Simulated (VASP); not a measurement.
The system is Ta2O5.

```xyz
7
Lattice="3.6770 0.0000 0.0000 0.0000 3.8970 0.0000 0.0000 0.0000 6.2170" Properties=species:S:1:pos:R:3 pbc="T T T"
Ta    1.8385    0.0000    3.1085
Ta    0.0000    0.0000    0.0000
O     0.0000    0.0000    1.9832
O     0.0000    0.0000    4.2338
O     1.8385    1.9485    3.1085
O     1.8385    0.0000    0.0000
O     0.0000    1.9485    0.0000
```

- Program: VASP 6.6.1
- Task: relaxation of cell and atoms
- Functional: r2SCAN
- Potentials or basis: VASP PAW PBE potentials, release 64 (Ta_pv, O)
- Cutoff: 600 eV
- k mesh: 8 × 8 × 5
- Occupations: fermi-dirac, width 0.05 eV
- Spin: no spin polarisation

At the start: pressure 3.9 GPa; volume 12.73 Å³/atom.

Problem. Where does the relaxation end?

Solution. Over 9 steps the energy falls by 22.9 meV/atom and the volume is 13.09 Å³/atom (+2.9 %); space group Pmmm (No. 47, to 0.05 Å).

Step by step:
```tsv
step	energy change (eV)	largest force (eV/Å)	pressure (GPa)	volume (Å³)
1	0.0000	0.8372	3.93	89.09
2	-0.0032	1.1004	-2.03	93.04
3	-0.1351	0.3373	0.23	91.03
4	-0.1573	0.1032	0.19	91.68
5	-0.1593	0.1521	0.16	91.54
6	-0.1597	0.0948	-0.13	91.73
7	-0.1603	0.0106	-0.02	91.65
8	-0.1603	0.0146	-0.02	91.64
9	-0.1603	0.0098	0.01	91.63
```

Final structure:
```
CELL_PARAMETERS angstrom
3.67192 0.00000 0.00000
0.00000 3.86342 0.00000
0.00000 0.00000 6.45913
ATOMIC_POSITIONS crystal
Ta 0.50000 0.00000 0.50000
Ta 0.00000 0.00000 0.00000
O 0.00000 0.00000 0.32038
O 0.00000 0.00000 0.67962
O 0.50000 0.50000 0.50000
O 0.50000 0.00000 0.00000
O 0.00000 0.50000 0.00000
```

Caveat: the PAW data sets were made with another functional, which shifts forces and pressure a little.

The r2SCAN cell relaxation behind this (7 atoms in its input) took 42 min of wall time on one MPI rank of Intel Xeon 6975P-C (Granite Rapids). Command: `mpirun -np 1 vasp_std > vasp.out`. The host was shared, so the time is rough.
